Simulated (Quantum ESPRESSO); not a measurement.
Runs of Quantum ESPRESSO 7.5 on LaN. Symmetry: P4/nmm, No. 129, tetragonal system. The conventional cell has a = 4.458 Å, b = 4.458 Å, c = 3.756 Å, α = 90.00°, β = 90.00°, γ = 90.00°. La (site symmetry 4mm) is surrounded by 4 N at 2.44 Å. Around N (site symmetry -4m2) lie 4 La at 2.44 Å. The cell comes from a database or a generator and needn't be the stable form of this composition.

```tsv
level	potentials or basis	k mesh	form of the LDA correlation	mesh quality	pressure (GPa)	largest force (eV/Å)
PBEsol	GBRV 1.5 PBEsol	4 × 4 × 4, shifted	-	not flagged	-3.8	0.15
PBEsol	GBRV 1.5 PBEsol	6 × 6 × 8, shifted	-	not flagged	-3.8	0.14
PBEsol	GBRV 1.5 PBEsol	8 × 8 × 10, shifted	-	not flagged	-3.8	0.13
PBEsol	GBRV 1.5 PBEsol	2 × 2 × 2, shifted	-	coarse	-3.6	(a)
BLYP	GBRV 1.5 PBE	6 × 6 × 6, shifted	-	not flagged	5.5	0.16
PBEsol	GBRV 1.5 PBEsol	6 × 6 × 6, shifted	-	not flagged	-3.8	0.14
LDA	GBRV 1.5 LDA	6 × 6 × 6, shifted	PZ81	not flagged	-6.3	0.22
AM05	GBRV 1.5 PBE	6 × 6 × 6, shifted	-	not flagged	(b)	0.17
```

Alike in all rows: task dielectric tensor; no spin polarisation; cell as given; cutoff (eV) 612; smearing fermi-dirac 0.05 eV.

Question: Estimate the missing entries.

Answer: (a) 0.30; (b) -3.3.

Caveats: some runs use coarse meshes; the cell is more than 3 GPa from zero pressure, which shifts response properties; the potentials were made for another functional, which shifts forces and pressure (some runs).

Time and hardware: 8 timed runs behind this (inputs of 4 atoms) needed 5.4 to 31 min of wall time each (median 15 min), on one thread of Intel Xeon at 2.5 GHz (Skylake/Cascade Lake). The hosts were shared with other jobs, which can slow a run.
